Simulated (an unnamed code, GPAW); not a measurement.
YOF: GLLB-SC, run from Python

These are simulated results from GPAW 26.7.0, not measurements. The cell began as a database structure and was relaxed with r2SCAN in plane waves (unnamed code). It may be hypothetical. All runs are without spin polarisation.

Space group P4/nmm (No. 129), tetragonal; a = 3.833 Å, c = 5.450 Å in the conventional setting, 13.35 Å³ an atom. Y is surrounded by 4 O at 2.24 Å and 4 F at 2.48 Å; O is surrounded by 4 Y at 2.24 Å; F is surrounded by 4 Y at 2.48 Å.

GLLB-SC is a model potential. Its fundamental gap is the Kohn-Sham gap plus a derivative discontinuity, which the script evaluates at the band edges among the listed k points. Its total energy isn't variational and serves nothing here.

Input script:

```python
import json
from ase import Atoms
from gpaw import GPAW, PW, FermiDirac

atoms = Atoms(['Y', 'Y', 'O', 'O', 'F', 'F'],
              cell=[[3.83312516, 0.0, 0.0], [0.0, 3.83312516, 0.0], [0.0, 0.0, 5.45014323]],
              scaled_positions=[[0.5, 0.0, 0.71132532], [0.0, 0.5, 0.28867468], [0.0, 0.0, 0.5], [0.5, 0.5, 0.5], [0.5, 0.5, 0.0], [0.0, 0.0, 0.0]],
              pbc=True)
calc = GPAW(mode=PW(400), xc='GLLBSC', kpts={'size': (4, 4, 4), 'gamma': True},
            occupations=FermiDirac(0.02), maxiter=100, legacy_gpaw=True, txt='gpaw.txt')
atoms.calc = calc
res = {'energy': atoms.get_potential_energy(force_consistent=True)}
res['electrons'] = calc.get_number_of_electrons()
res['k'] = calc.get_ibz_k_points().tolist()
res['levels'] = [calc.get_eigenvalues(kpt=i).tolist() for i in range(len(res['k']))]
points = [[0.0, 0.0, 0.0], [0.0, 0.5, 0.0], [0.5, 0.5, 0.0], [0.0, 0.0, 0.5], [0.0, 0.5, 0.5], [0.5, 0.5, 0.5], [0.244792, 0.244792, -0.5]]
bands = calc.fixed_density(kpts=points, symmetry='off', nbands=round(res['electrons']) // 2 + 6, convergence={'bands': -2}, txt='bands.txt')
res['points'] = [bands.get_eigenvalues(kpt=i).tolist() for i in range(len(points))]
homo, lumo = bands.get_homo_lumo()
potential = calc.hamiltonian.xc.response.calculate_discontinuity_potential(homo, lumo)
res['discontinuity'] = bands.hamiltonian.xc.response.calculate_discontinuity(potential)
json.dump(res, open('results.json', 'w'))
print('free energy (eV):', round(res['energy'], 5))
```

Command: `python run.py`.

The log gpaw.txt, trimmed of paths, versions and times, then the last line on the terminal. An iter line gives the energy in eV and the logarithms of the changes of orbitals (plane waves alone) and density (c: converged):

```
___ ___ ___ _ _ _
 |   |   |_  | | | |

 | | | | | . | | | |

 |__ |  _|___|_____|  26.7.0
 |___|_|

Input parameters:
  kpts: {gamma: True,
         size: (4, 4, 4)}
  maxiter: 100
  mode: {ecut: 400.0,
         name: pw}
  occupations: {fixmagmom: False,
                name: fermi-dirac,
                width: 0.02}
  xc: GLLBSC

System changes: positions, numbers, cell, pbc, initial_charges, initial_magmoms

Initialize ...

species:
  Y:
    name:    Yttrium
    Z:       39.0
    valence: 11
    core:    28
    charge:  0.0  # [|e|]
    compensation charges:
      type: gauss
      rc: 0.40  # [Å]
      lmax: 2
    cutoffs:
      filter: 2.39  # [Å]
      core: 1.70  # [Å]
    projectors
    | kind |    occ | energy [eV] | rcut [Å] |

    |------|--------|-------------|----------|

    |   4s |  2.000 |     -47.003 |    1.328 |

    |   5s |  2.000 |      -4.028 |    1.328 |

    |   4p |  6.000 |     -27.024 |    1.318 |

    |   5p |  0.000 |      -1.279 |    1.318 |

    |   4d |  1.000 |      -2.018 |    1.286 |

    |    d |        |      25.193 |    1.286 |

    Using partial waves for Y as LCAO basis

  O:
    name:    Oxygen
    Z:       8.0
    valence: 6
    core:    2
    charge:  0.0  # [|e|]
    compensation charges:
      type: gauss
      rc: 0.21  # [Å]
      lmax: 2
    cutoffs:
      filter: 1.17  # [Å]
      core: 0.83  # [Å]
    projectors
    | kind |    occ | energy [eV] | rcut [Å] |

    |------|--------|-------------|----------|

    |   2s |  2.000 |     -28.986 |    0.688 |

    |   2p |  4.000 |     -13.358 |    0.598 |

    |    s |        |      -1.774 |    0.688 |

    |    p |        |      13.853 |    0.598 |

    |    d |        |       0.000 |    0.619 |

    Using partial waves for O as LCAO basis

  F:
    name:    Fluorine
    Z:       9.0
    valence: 7
    core:    2
    charge:  0.0  # [|e|]
    compensation charges:
      type: gauss
      rc: 0.20  # [Å]
      lmax: 2
    cutoffs:
      filter: 1.14  # [Å]
      core: 0.74  # [Å]
    projectors
    | kind |    occ | energy [eV] | rcut [Å] |

    |------|--------|-------------|----------|

    |   2s |  2.000 |     -36.122 |    0.635 |

    |   2p |  5.000 |     -16.598 |    0.635 |

    |    s |        |      -8.911 |    0.635 |

    |    p |        |      10.613 |    0.635 |

    |    d |        |       0.000 |    0.635 |

    Using partial waves for F as LCAO basis

Reference energy: -193552.315382  # eV

Spin-paired calculation

Convergence criteria:
 Maximum [total energy] change in last 3 cyles: 0.0005 eV / valence electron
 Maximum integral of absolute [dens]ity change: 0.0001 electrons / valence electron
 Maximum integral of absolute [eigenst]ate change: 4e-08 eV^2 / valence electron
 Maximum number of scf [iter]ations: 100
 (Square brackets indicate name in SCF output, whereas a 'c' in
 the SCF output indicates the quantity has converged.)

Symmetries present (total): 8

  ( 1  0  0)  ( 1  0  0)  ( 0  1  0)  ( 0  1  0)  ( 0 -1  0)  ( 0 -1  0)
  ( 0  1  0)  ( 0 -1  0)  ( 1  0  0)  (-1  0  0)  ( 1  0  0)  (-1  0  0)
  ( 0  0  1)  ( 0  0  1)  ( 0  0 -1)  ( 0  0 -1)  ( 0  0 -1)  ( 0  0 -1)

  (-1  0  0)  (-1  0  0)
  ( 0  1  0)  ( 0 -1  0)
  ( 0  0  1)  ( 0  0  1)

64 k-points: 4 x 4 x 4 Monkhorst-Pack grid + [1/8,1/8,1/8]
18 k-points in the irreducible part of the Brillouin zone
       k-points in crystal coordinates                weights
   0:     0.00000000    0.00000000    0.00000000          1/64
   1:     0.00000000    0.00000000    0.25000000          2/64
   2:     0.00000000    0.00000000    0.50000000          1/64
   3:     0.25000000    0.00000000    0.00000000          4/64
   4:     0.25000000    0.00000000    0.25000000          8/64
   5:     0.25000000    0.00000000    0.50000000          4/64
   6:     0.25000000    0.25000000    0.00000000          4/64
   7:     0.25000000    0.25000000    0.25000000          8/64
   8:     0.25000000    0.25000000    0.50000000          4/64
   9:     0.50000000    0.00000000    0.00000000          2/64
          ...
  17:     0.50000000    0.50000000    0.50000000          1/64

Wave functions: Plane wave expansion
  Cutoff energy: 400.000 eV
  Number of coefficients (min, max): 1447, 1480
  Pulay-stress correction: 0.000000 eV/Ang^3 (de/decut=0.000000)
  Using FFTW library
  ScaLapack parameters: grid=1x1, blocksize=None
  Wavefunction extrapolation:
    Improved wavefunction reuse through dual PAW basis

Occupation numbers: Fermi-Dirac:
  width: 0.0200  # eV

Eigensolver
   Davidson(niter=2)

Densities:
  Coarse grid: 18*18*27 grid
  Fine grid: 36*36*54 grid
  Total Charge: 0.000000

Density mixing:
  Method: separate
  Backend: msr1
  Linear mixing parameter: 0.05
  old densities: 10
  Width of damping distribution: 1.1
  Damping of long wavelength oscillations: 20

Hamiltonian:
  XC and Coulomb potentials evaluated on a 36*36*54 grid
  Using the GLLBSC Exchange-Correlation functional
  External potential:
    NoExternalPotential

XC parameters: GLLBSC functional being used consists of
  -----------------------------------------------------------------------
  | Weight | Module     | Description                                   |

  -----------------------------------------------------------------------
  |  1.000 | SCREENING  | GGA_X_PBE_SOL with 2 nearest neighbor stencil |

  |  1.000 | RESPONSE   | eps=0.0500 eV                                 |

  |  1.000 | XC         | GGA_C_PBE_SOL with 2 nearest neighbor stencil |

  -----------------------------------------------------------------------

Total number of cores used: 1

Number of atoms: 6
Number of atomic orbitals: 42
Number of bands in calculation: 33
Number of valence electrons: 48
Bands to converge: occupied

... initialized

Initializing position-dependent things.

Density initialized from atomic densities
Creating initial wave functions:
  33 bands from LCAO basis set

   .--------.
  /|        |

 * |        |

 | |        |

 | |  YO    |

 O |        |

 |Y|        |

 | .--------.
 |/    F   /
 F--------*
Positions:
   0 Y      1.916563    0.000000    3.876825    ( 0.0000,  0.0000,  0.0000)
   1 Y      0.000000    1.916563    1.573318    ( 0.0000,  0.0000,  0.0000)
   2 O      0.000000    0.000000    2.725072    ( 0.0000,  0.0000,  0.0000)
   3 O      1.916563    1.916563    2.725072    ( 0.0000,  0.0000,  0.0000)
   4 F      1.916563    1.916563    0.000000    ( 0.0000,  0.0000,  0.0000)
   5 F      0.000000    0.000000    0.000000    ( 0.0000,  0.0000,  0.0000)

Unit cell:
           periodic     x           y           z      points  spacing
  1. axis:    yes    3.833125    0.000000    0.000000    18     0.2130
  2. axis:    yes    0.000000    3.833125    0.000000    18     0.2130
  3. axis:    yes    0.000000    0.000000    5.450143    27     0.2019

  Lengths:   3.833125   3.833125   5.450143
  Angles:   90.000000  90.000000  90.000000

Effective grid spacing dv^(1/3) = 0.2092

iter:   1   -60.364493
iter:   2   -55.878716   -0.70  -0.92
iter:   3   -43.404437   -0.03  -0.96
iter:   4   -42.353931   -1.16  -1.41
iter:   5   -41.781286   -1.56  -1.54
iter:   6   -41.042453   -2.28  -1.90
iter:   7   -40.886950   -2.29  -2.44
iter:   8   -41.001182   -3.37  -2.27
iter:   9   -41.030066   -3.52  -2.81
iter:  10   -41.028541   -4.47  -3.81
iter:  11   -41.023098c  -5.97  -3.91
iter:  12   -41.021081c  -6.26  -4.58c
iter:  13   -41.022726c  -6.80  -4.50c
iter:  14   -41.023114c  -7.22  -4.88c
iter:  15   -41.023216c  -7.95c -5.08c

Converged after 15 iterations.

Energy contributions relative to reference atoms: (reference = -193552.315382)

Kinetic:        +26.871380
Potential:      -19.688839
External:        +0.000000
XC:             -47.375997
Entropy (-ST):   -0.000000
Local:           -0.829760
SIC:             +0.000000
--------------------------
Free energy:    -41.023216
Extrapolated:   -41.023216

GLLBSC response reference energy: 2.99513 eV (from HOMO)

Showing only first 2 kpts
 Kpt  Band  Eigenvalues  Occupancy
  0    22      2.78610    2.00000
  0    23      2.78610    2.00000
  0    24      9.33047    0.00000
  0    25     10.14042    0.00000

  1    22      2.85384    2.00000
  1    23      2.85384    2.00000
  1    24      9.81094    0.00000
  1    25     10.35190    0.00000

Fermi level: 3.65623

Gap: 6.336 eV
Transition (v -> c):
  (s=0, k=8, n=23, [0.25, 0.25, 0.50]) -> (s=0, k=0, n=24, [0.00, 0.00, 0.00])
Direct/indirect transitions are different
Direct gap: 6.544 eV
Transition at: (s=0, k=0, n=23, [0.00, 0.00, 0.00])

free energy (eV): -41.02322
```

The gap in the log is over the mesh alone; results.json adds the listed points. GLLB-SC gives a gap of 8.62 eV (6.335 eV Kohn-Sham over the listed points plus 2.281 eV discontinuity). On the same cell, plane-wave PBE (unnamed code, 6×6×6 k points and the special points) gives a gap of 5.11 eV and r2SCAN a gap of 5.59 eV; on shared hosts these took about 6.8 and 15 core-seconds on the 6-atom cell. Semilocal gaps usually lie below measured ones.

The runs are scalar-relativistic, without spin-orbit coupling.
